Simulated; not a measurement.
BiOI (started from an entry of an open crystallographic database) at its r2SCAN+rVV10 geometry, run in a plane-wave code at 2 levels of theory. Spin-unpolarised throughout; all numbers are computed.

The PBE0 input:
```yaml
crystal:
  lattice:
    - [3.9908510191, 0.0, 0.0]
    - [0.0, 3.9908510191, 0.0]
    - [0.0, 0.0, 9.2327558078]
  atoms:
    - { symbol: Bi, position: [0.0, 0.5, 0.131922976] }
    - { symbol: Bi, position: [0.5, 0.0, 0.868077024] }
    - { symbol: I, position: [0.0, 0.5, 0.668742928] }
    - { symbol: I, position: [0.5, 0.0, 0.331257072] }
    - { symbol: O, position: [0.0, 0.0, 0.0] }
    - { symbol: O, position: [0.5, 0.5, 0.0] }
kpoints:
  mp_grid: { grid: [4, 4, 2] }
  band_path:
    path:
      - [0.0, 0.0, 0.0]
      - [0.0, 0.5, 0.0]
      - [0.5, 0.5, 0.0]
      - [0.0, 0.0, 0.5]
      - [0.0, 0.5, 0.5]
      - [0.5, 0.5, 0.5]
      - [0.0, 0.416667, -0.5]
      - [0.0, 0.0, 0.273438]
    npoints: 1
hamiltonian:
  xc: pbe0
scf:
  occupations: { method: fixed }
  n_extra_bands: 5
output:
  forces: true
  stress: true
  eigenvalues: true
```

Main results, then, where recorded, the levels near the gap in eV from the Fermi energy (columns number the bands from 0), one row a point of the path (Γ, X, M, Z, R, A, Z–R (0.83), Γ–Z (0.55)):
```
Crystal: 6 atoms, lattice volume = 147.049 Å³
Symmetry: 16 space group operations
Space group: P4/nmm (ITA 129)
```
```
Basis set: ecut = 420 eV, 2879 PW (Γ)
Bands: 43, of which v1, the nominal top of the filled ones, is band 38 counted from 1 (37 counted from 0)
k-points: 12 of 32
Exchange kernel: α = 0.2500, full range, Wigner–Seitz truncation, v(0) = 9601.5979 eV·Å³, q-mesh 4×4×2
hybrid outer 1: dexx = +3.636e-2 eV, tail = 1.12e-4 eV
hybrid outer 2: dexx = +2.220e-6 eV, tail = 4.08e-8 eV, Δε = 4.03e-3 eV, ΔF = 1.00e-2 eV/Å
hybrid outer 3: dexx = +9.131e-10 eV, tail = 5.86e-10 eV, Δε = 3.28e-5 eV, ΔF = 2.89e-4 eV/Å
Free energy (F): -40962.710945 eV
Fermi energy:    7.426205 eV
--- Forces (eV/Å), atoms counted from 1 ---
  atom   1  Bi      0.00000      0.00000    -0.11958
  atom   2  Bi      0.00000      0.00000      0.11958
  atom   3  I       0.00000      0.00000      0.07847
  atom   4  I       0.00000      0.00000    -0.07847
  atom   5  O       0.00000      0.00000      0.00000
  atom   6  O       0.00000      0.00000      0.00000
--- Stress (GPa, compression-positive) ---
        0.083021       0.000000       0.000000
        0.000000       0.083021       0.000000
        0.000000       0.000000       0.427161
  P = ⅓ Tr σ = 0.1977 GPa (1.977 kbar)
```
```tsv
band_35	band_36	band_37	band_38	band_39	band_40
-0.636	-0.575	-0.575	3.073	4.219	5.877
-0.618	0.000	0.000	5.595	5.595	5.803
-1.835	-0.929	-0.929	3.819	3.819	5.701
-0.268	-0.261	-0.261	3.040	3.674	5.630
-0.616	-0.002	-0.002	5.447	5.447	5.824
-2.118	-1.055	-1.055	4.488	4.488	5.868
-0.406	-0.139	0.043	5.276	5.701	5.722
-0.494	-0.349	-0.349	3.043	3.918	5.729
```

The PBE0 gap is indirect, 3.00 eV (Z–R (0.83 of the way from Z) to Z), below the direct gap of 3.30 eV at Z.

**Question.** Another run on the same cell gave
```
Basis set: ecut = 420 eV, 2879 PW (Γ)
Bands: 43, of which v1, the nominal top of the filled ones, is band 38 counted from 1 (37 counted from 0)
k-points: 12 of 32
hybrid outer 1: dexx = +1.894e0 eV, tail = 1.92e-2 eV
hybrid outer 2: dexx = +2.338e-3 eV, tail = 1.09e-4 eV, Δε = 5.33e-2 eV, ΔF = 6.77e-2 eV/Å
hybrid outer 3: dexx = +1.296e-5 eV, tail = 4.82e-7 eV, Δε = 4.69e-3 eV, ΔF = 2.01e-2 eV/Å
hybrid outer 4: dexx = +5.454e-8 eV, tail = 5.08e-9 eV, Δε = 3.65e-4 eV, ΔF = 1.77e-3 eV/Å
Free energy (F): -40539.184681 eV
Fermi energy:    5.771394 eV
--- Forces (eV/Å), atoms counted from 1 ---
  atom   1  Bi      0.00000      0.00000    -0.75221
  atom   2  Bi      0.00000      0.00000      0.75221
  atom   3  I       0.00000      0.00000    -0.16660
  atom   4  I       0.00000      0.00000      0.16660
  atom   5  O       0.00000      0.00000      0.00000
  atom   6  O       0.00000      0.00000      0.00000
--- Stress (GPa, compression-positive) ---
        3.025870       0.000000       0.000000
        0.000000       3.025870       0.000000
        0.000000       0.000000       3.047074
  P = ⅓ Tr σ = 3.0329 GPa (30.329 kbar)
```
```tsv
band_35	band_36	band_37	band_38	band_39	band_40
-0.716	-0.629	-0.629	8.247	9.362	11.258
-0.713	0.000	0.000	10.996	10.996	11.097
-2.493	-1.185	-1.185	8.889	8.889	11.016
-0.340	-0.340	-0.121	8.108	8.905	10.950
-0.701	-0.001	-0.001	10.795	10.795	11.128
-3.152	-1.303	-1.303	9.712	9.712	11.239
-0.394	-0.155	0.046	10.579	11.004	11.137
-0.429	-0.429	-0.345	8.164	9.099	11.071
```
Which level of theory gave it?

**Answer.** It is Hartree-Fock, judged by the exchange loop and the size of the gap (a near hybrid could fit too), on 4×4×2; the blocks that differ from the first input, but for the band path:
```yaml
hamiltonian:
  xc: hf
```
The Hartree-Fock gap is indirect, 8.06 eV (Z–R (0.83 of the way from Z) to Z), below the direct gap of 8.23 eV at Z. The mean pressure at these positions is +3.0 GPa, compression counted positive. The stress of a hybrid is loosely converged here.

Totals of different functionals can't be compared.

Spin-orbit coupling is left out; in compounds of Pb, Bi, Tl or Hg it can lower a gap by up to about 1 eV, split its edges or invert the bands.

The meshes of the hybrids are coarse, so their gaps aren't converged to the digits shown.

Run times: 5 timed runs behind this (inputs of 6 atoms) took 12 s to 1.7 min of wall time each (median 84 s), on 2 threads of AMD EPYC 7R13 (Zen 3), plus one NVIDIA H100 GPU for 2 of the runs. Of these: PBE band structure, 12 s on 2 threads; PBE0 single point, 84 s on one NVIDIA H100 GPU, with 2 threads; r2SCAN+rVV10 relaxation, 1.7 min on 2 threads. Launch command of the longest: `dft run input.yaml --threads 2 --pin off --max-ram 29491MiB --backend cpu --events-out ev --progress --plain --runs-dir out`. The times give a sense of scale, and aren't a controlled comparison. The hosts were shared, and the program was a development build.
